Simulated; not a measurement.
**TiB: response to strain**

TiB is deformed so: x and y strained by -2 %, z held. What stress and forces result, by LAPW, PAW and all-electron datasets made for the crystal?

Computed with an electronic-structure code (DFT PBE, scalar-relativistic, unless a step's input says otherwise).

1 further run of the same task is left out (it didn't finish). Runs told in other sessions of the task aren't counted.

## 1. The starting structure

The structure is cubic, space group F-43m (No. 216). Conventional cell: a = 4.202 Å, b = 4.202 Å, c = 4.202 Å, α = 90.00°, β = 90.00°, γ = 90.00°. Around Ti (site symmetry -43m) lie 4 B at 1.82 Å. Around B (site symmetry -43m) lie 4 Ti at 1.82 Å.

As a file:

```cif
data_structure
_symmetry_space_group_name_H-M 'P 1'
_symmetry_Int_Tables_number 1
_cell_length_a 2.9713
_cell_length_b 2.9713
_cell_length_c 2.9713
_cell_angle_alpha 60.000
_cell_angle_beta 60.000
_cell_angle_gamma 60.000
_cell_volume 18.55
loop_
_atom_site_label
_atom_site_type_symbol
_atom_site_fract_x
_atom_site_fract_y
_atom_site_fract_z
_atom_site_occupancy
Ti1 Ti 0.75000 0.75000 0.75000 1
B1 B 0.00000 0.00000 0.00000 1
```

Atoms are numbered in the order of the input: Ti1, B2.

## 2. After the deformation

Space group F-43m before, I-4m2 after.

## 3. LAPW, all electrons

Contents of input.yaml:

```yaml
crystal:
  lattice:
    - [0.0, 2.05898, 2.101]
    - [2.05898, 0.0, 2.101]
    - [2.05898, 2.05898, 0.0]
  atoms:
    - { symbol: Ti, position: [0.75, 0.75, 0.75] }
    - { symbol: B, position: [0.0, 0.0, 0.0] }
kpoints:
  mp_grid: { grid: [13, 13, 13] }
scf:
  occupations: { method: fermi_dirac, width: 0.05 }
hamiltonian:
  xc: pbe
  pseudopotentials: { kind: all_electron, lapw: { basis_error: 0.00025 } }
output:
  forces: true
  stress: true
  eigenvalues: true
```

Started as:

```sh
$ dft run input.yaml --threads 1 --pin off --max-ram 2048MiB --backend cpu --events-out ev --progress --plain --runs-dir out
```

## 4. PAW on the default files

Changes to input.yaml since step 3:

```diff
@@ -14,3 +14,3 @@
   xc: pbe
-  pseudopotentials: { kind: all_electron, lapw: { basis_error: 0.00025 } }
+  pseudopotentials: { kind: paw }
 output:
@@ -19 +19,2 @@
   eigenvalues: true
+  efg: { contact_densities: true }
```

## 5. All-electron PAW on datasets made for the crystal

Changes to input.yaml since step 4:

```diff
@@ -14,3 +14,3 @@
   xc: pbe
-  pseudopotentials: { kind: paw }
+  pseudopotentials: { kind: all_electron, datasets: crystal }
 output:
```

(Steps that only read results are left out.)

**Question.** What will these runs give? Wanted: pressure; largest shear or deviatoric stress.

The runs gave:

```
                                 quantity                                                 value
                                 pressure  LAPW 138.53, PAW 138.54, crystal datasets 138.54 GPa
largest shear or deviatoric stress (LAPW)                                              3.53 GPa
```

The largest part of the stress beyond the pressure is 3.53 GPa in size, in the zz component; the atoms are carried along and not relaxed. No run of the undeformed cell stands beside it, so pressure and stress hold what the given cell had before the change, as far as its symmetry allows. PAW: stress within 0.01 GPa of LAPW. Crystal datasets: stress within 0.01 GPa of LAPW.

Cost: 3 timed runs behind this (inputs of 2 atoms) took 5.1 to 59 s of wall time each, on one thread of Arm Neoverse V2. The hosts were shared with other jobs. The program was a development build.
